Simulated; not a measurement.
Which way does PbO + HgSe ⇌ PbSe + HgO run?

Plane-wave DFT with scalar-relativistic PAW potentials, cutoff 420 eV, Γ-centred meshes chosen by cell and gap, Gaussian smearing with energies taken to zero width. Every cell was relaxed (cell and atoms) in a run of its own, within the symmetry of its start. Functional: PBE.

Total energies hold large constants for each element; a whole number of eV per atom of each element is taken off below, which cancels in a balanced reaction.

| compound | lowest structure computed | structures tried | V (Å³/atom) | gap on mesh (eV) | E (eV per formula unit, common shift removed) |
| --- | --- | --- | --- | --- | --- |
| PbO | P4/nmm | 8 | 22.87 | 1.77 | -2.5736 |
| HgSe | F-43m | 4 | 30.66 | 0.00 | -0.9596 |
| PbSe | Fm-3m | 4 | 30.05 | 0.43 | -1.6225 |
| HgO | P3_221 | 7 | 18.91 | 1.62 | -1.0426 |

Task: Work out the reaction energy at 0 K.

Result: ΔE = E(PbSe) + E(HgO) − E(PbO) − E(HgSe) = 0.868 eV, or 84 kJ per mole of reaction (217 meV/atom). The left side is lower: Pb takes O and Hg takes Se. All four are computed as solids; where they are solids at ordinary conditions entropy changes little. A lower structure that wasn't tried would shift the value, and mixed crystals may lie lower than either side. This functional puts HgO lowest in P3_221, which isn't its usual phase at room temperature.

Spin-orbit coupling is left out, which matters for the bands of heavy elements. Each cell of HgO, PbO holds layers, chains or molecules, and where no dispersion correction was added their binding is poorly described. For Tl, Pb and Bi spin-orbit coupling shifts energies too.

Time and hardware: 4 timed runs behind this (PBE cell relaxation; inputs of 2 to 8 atoms) took 41 to 96 s of wall time each, on 1 to 4 threads of various AMD EPYC, Arm Neoverse and Intel Xeon processors. Launch command of the longest: `dft run input.yaml --threads 1 --pin off --max-ram 2560MiB --backend cpu --events-out ev --progress --plain --runs-dir out`. The hosts were shared, so the times are rough. The program was a development build.
